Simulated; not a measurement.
**How BaAu2 stores the work of compression**

All numbers below come from DFT r2SCAN, scalar-relativistic, plane waves, PAW. (500 eV cutoff, 12×12×10 k-mesh, Gaussian smearing of 0.10 eV, no spin polarisation)

The relaxed crystal:

```xyz
3
Lattice="4.8378 0.0000 0.0000 -2.4189 4.1896 0.0000 0.0000 0.0000 4.2017" Properties=species:S:1:pos:R:3 pbc="T T T"
Ba    0.0000    0.0000    0.0000
Au    0.0000    2.7931    2.1009
Au    2.4189    1.3965    2.1009
```

Cell and atoms were relaxed at each target pressure within the start's symmetry (P6/mmm), at zero temperature; other phases can be more stable under pressure. H = E + PV with P the target; E is the free energy at the smearing used, whose derivative the pressure is, per atom and counted from zero pressure. The mesh named is that at zero pressure; some other pressures ran on another.

Spin–orbit coupling is left out, which can shift energies with elements as heavy as these.

```csv
P (GPa),V (Å³/atom),E − E0 (meV),H − H0 (meV)
0,28.388,0.0,0.0
3,26.706,15.2,515.3
8,24.638,84.7,1314.9
15,22.525,234.0,2342.8
30,19.795,603.0,4309.5
60,17.414,1245.5,7767.0
```

Q: Thermodynamics gives dH/dP = V along a relaxed path. Integrate V over P by the trapezoid rule and compare with the computed enthalpies.

A: With 1 eV/Å³ = 160.22 GPa, each step adds the mean volume times ΔP / 160.22:
```
P (GPa)  ∫V dP (meV) H − H0 (meV) difference (meV)
      3        515.8         515.3               0.5
      8       1317.0        1314.9               2.0
     15       2347.2        2342.8               4.4
     30       4328.3        4309.5              18.8
     60       7811.9        7767.0              44.9
```

V(P) curves upward, so the trapezoid rule runs high; integrating a smooth curve through the same points (P as a polynomial of degree 4 in ln V) puts that excess at about 52.8 meV at 60 GPa, against the 44.9 meV found. What is left comes from the shape of V(P) between points this far apart, and from the mesh, the smearing and the stress tolerance.

Q: At 60 GPa, how much of the enthalpy change is stored energy and how much is the PV term?

A: E rises by 1246 meV/atom and PV is 60 × 17.414 / 160.22 = 6521 meV/atom, so PV makes 84 % of ΔH. So between rival structures at high pressure a small difference in volume can outweigh the difference in energy: 1 % of this volume is worth 65.2 meV/atom at this pressure.

Q: What bulk modulus do the lowest pressures give, and how is the compression shared among the axes?

A: From the pressures that the runs reached, -3.00 GPa (30.574 Å³) and 2.99 GPa (26.706 Å³), B = −ΔP/Δln V = 5.99 / 0.1353 = 44 GPa, a mean over that range. The linear compressibilities −Δln(length)/ΔP are 2.97 along a, 2.97 along b, 16.63 along c (in TPa⁻¹). With fixed angles they add up to 1/B: 22.58 against 22.58. Softest: c, at 74 % of the volume change per axis.

Timing: 7 of the runs behind this (inputs of 3 atoms) took 3.1 to 4.6 min of wall time each (median 3.4 min), on one thread of Arm Neoverse V1 or Arm Neoverse V2. For example: r2SCAN cell relaxation, 3.1 min. Launch command: `dft run input.yaml --threads 1 --pin off --max-ram 2560MiB --backend cpu --events-out ev --progress --plain --runs-dir out`. The hosts were shared, so the times are rough. The program was a development build.
